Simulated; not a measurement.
Runs of the program on As. It takes space group Cmce (No. 64, orthorhombic). The conventional cell has a = 3.650 Å, b = 11.000 Å, c = 4.470 Å, α = 90.00°, β = 90.00°, γ = 90.00°. As (site symmetry m) has 3 As at 2.48 to 2.49 Å as nearest neighbours. This isn't the form of As at room conditions, which is rhombohedral.

| task | level | potentials or basis | k mesh | cutoff (eV) | smearing | basis error allowed | mesh quality | gap on the mesh (eV) | pressure (GPa) | largest force (eV/Å) |
| --- | --- | --- | --- | --- | --- | --- | --- | --- | --- | --- |
| density of states | PBEsol | all-electron PAW datasets made for the crystal | 8 × 8 × 6 | 200 | fermi-dirac 0.05 eV | - | not flagged | 0.02 | -0.3 | 0.11 |
| band structure | LDA | all-electron LAPW, scalar-relativistic | 8 × 8 × 6 | 275 | fermi-dirac 0.05 eV | 0.002 eV/atom | not flagged | - | (a) | 0.19 |
| band structure | PBEsol | all-electron LAPW, scalar-relativistic | 8 × 8 × 6 | 275 | fermi-dirac 0.05 eV | 0.002 eV/atom | not flagged | - | -0.3 | 0.11 |
| single point | PBEsol | all-electron LAPW, scalar-relativistic | 5 × 5 × 4 | 275 | fermi-dirac 0.03 eV | 0.002 eV/atom | coarse | (c) | -0.3 | 0.09 |
| band structure | r2SCAN | all-electron LAPW, scalar-relativistic | 8 × 8 × 6 | 275 | fermi-dirac 0.05 eV | 0.002 eV/atom | not flagged | 0.19 | (b) | 0.38 |

Alike in all rows: no spin polarisation; cell as given.

Q: Estimate the missing entries.

A: (a) -1.9; (b) 1.4; (c) none.

Caveats: some runs use coarse meshes; the program warned that the printed levels may be off, so bands, gaps and densities of states are rough (some runs); the density of states is complete only up to the lowest level of the last band computed (some runs); the k mesh is thin for a metal, which can move the energy by tens of meV per atom (some runs); the mesh misses the band edges, which the band path finds closer together (some runs).

A k mesh can miss the band edges, and the runs leave out spin-orbit coupling on As.

The runs don't all hold the same shells in valence.

Cost: 5 timed runs behind this (inputs of 4 atoms) took 7.8 s to 1.8 min of wall time each (median 1.8 min), on 2 threads of Arm Neoverse N1 or Arm Neoverse V2. Among them: PBEsol single point, 14 s; r2SCAN band structure, 1.8 min; PBEsol band structure, 1.8 min; LDA band structure, 1.8 min. Launch command of the longest: `dft run input.yaml --threads 2 --pin off --max-ram 6144MiB --backend cpu --events-out ev --progress --plain --runs-dir out`. This isn't a like-for-like benchmark. The hosts were shared, and the program was a development build.
